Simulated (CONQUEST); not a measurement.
Crystal: CaF2 (Fluorite).

```
Ca F
1.0
     3.86222    0.00000    0.00000
     0.00000    3.86222    0.00000
     0.00000    0.00000    5.46200
Ca F
2 4
Direct
  0.00000 0.00000 0.00000
  0.50000 0.50000 0.50000
  0.00000 0.50000 0.25000
  0.50000 0.00000 0.75000
  0.00000 0.50000 0.75000
  0.50000 0.00000 0.25000
```

| Quantity | Value |
| --- | --- |
| Program | CONQUEST 1.3 |
| Task | single point |
| Functional | PBEsol |
| Potentials or basis | PseudoDojo NC PBEsol, DZP, grid cutoff 150 Ha |
| k mesh | 7 × 7 × 5 |
| Occupations | fermi-dirac, width 0.05 eV |
| Spin | no spin polarisation |

On this cell: pressure -2.2 GPa; largest force zero by symmetry; band gap on the k mesh 7.19 eV.

The same run follows on a disturbed copy (atoms moved at random, drawn with an rms of 0.05 Å):

```
CELL_PARAMETERS angstrom
3.86222 0.00000 0.00000
0.00000 3.86222 0.00000
0.00000 0.00000 5.46200
ATOMIC_POSITIONS crystal
Ca 0.49488 0.51287 0.50549
Ca 0.99488 0.01287 0.00549
F 0.00673 0.49433 0.24866
F 0.50673 0.99433 0.74866
F 0.48795 0.00636 0.24611
F 0.98795 0.50636 0.74611
```

Task: What does the disturbed cell give?

Result: The energy moves by +7.8 meV/atom; pressure -1.8 GPa; largest force 0.392 eV/Å; band gap on the k mesh 7.18 eV.

Forces in eV/Å, atoms in the order of the input:
```
Ca   0.006 -0.243 -0.221
Ca   0.006 -0.243 -0.221
F   -0.250  0.294  0.069
F   -0.250  0.294  0.069
F    0.239 -0.045  0.136
F    0.239 -0.045  0.136
```

The forces don't sum to zero, so they hold noise of the program's grid.

Caveats: the box holds several primitive cells, so bands are folded and the points are those of the box's own zone; an odd mesh through Γ misses points on the zone boundary, where band edges often lie; the basis of atomic orbitals isn't converged, which shifts pressures, moduli and gaps; the run breaks the cell's symmetry a little (some runs).

Cost: of two timed runs behind this (PBEsol single point), the shorter took 91 s of wall time and the longer 97 s, on one thread of AMD EPYC 9R45 (Zen 5). Launch command: `OMP_NUM_THREADS=1 Conquest`. The hosts were shared with other jobs.
